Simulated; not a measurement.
**Cr2O3: checking an input**

The cell (10 atoms) is Cr2O3 as a measured crystal structure (space group R-3c). Sizeable forces remain on the atoms, so the positions aren't those of the computed minimum. The computed pressure is over 10 GPa in size, so the cell is far from the computed equilibrium volume. Source: COD entry 9014810; it may be a high-temperature, high-pressure or metastable form.

Theory: development build ahead of 0.2.0, DFT, PBE+U, PAW, plane waves, scalar-relativistic.

```yaml
crystal:
  lattice:
    - [2.44745049, 1.4130362, 4.47733]
    - [-2.44745049, 1.4130362, 4.47733]
    - [0.0, -2.8260724, 4.47733]
  atoms:
    - { symbol: Cr, position: [0.8473, 0.8473, 0.8473], spin: 3.0 }
    - { symbol: Cr, position: [0.6527, 0.6527, 0.6527], spin: 3.0 }
    - { symbol: Cr, position: [0.1527, 0.1527, 0.1527], spin: 3.0 }
    - { symbol: Cr, position: [0.3473, 0.3473, 0.3473], spin: 3.0 }
    - { symbol: O, position: [0.058, 0.442, 0.75] }
    - { symbol: O, position: [0.75, 0.058, 0.442] }
    - { symbol: O, position: [0.442, 0.75, 0.058] }
    - { symbol: O, position: [0.942, 0.558, 0.25] }
    - { symbol: O, position: [0.25, 0.942, 0.558] }
    - { symbol: O, position: [0.558, 0.25, 0.942] }
magnetization:
  spin_polarized: true
hamiltonian:
  xc: pbe
  pseudopotentials: { kind: paw }
  hubbard: { sites: [{ species: Cr, l: d, u_eff: 2.3 }] }
basis:
  ecutwfc: 420
kpoints:
  mp_grid: { grid: [4, 4, 4] }
scf:
  occupations: { method: gaussian, width: 0.05 }
  lower_state_search: "off"
  algorithm: density_mixing
  max_iter: 80
  mixing: { algorithm: anderson, ndim: 8, beta: 1.5 }
output:
  forces: true
  stress: true
```

A semilocal functional without U tends to delocalise d and f electrons, and can give a metal where the real compound is an insulator. Gaps of semilocal functionals run low against measured ones. Only one magnetic start was run, with no search, so the state need not be the lowest.

Command:
```sh
dft run input.yaml --threads 2 --pin off --max-ram 5120MiB --backend cpu --events-out ev --progress --plain --runs-dir out
```

Machine: 2 threads of Arm Neoverse V1 (shared host).

Question: Does the program run this input?

Answer: No, it refuses it: invalid value for `scf.mixing.beta`: must be finite and in (0, 1]; got 1.5

Question: What has to change?

Answer: The setting at fault is “Anderson, β 1.5, history 8”: with the default settings (MSR1 mixing, preconditioner Resta) the same cell converges in 10 iterations, ferromagnetic, site moments Cr1 2.42, Cr2 2.42, Cr3 2.42, Cr4 2.42 μB, total 12.00 μB per cell, a gap of 2.02 eV on the k-mesh. Changes that cure it: β lowered to 0.375 (16 iterations).
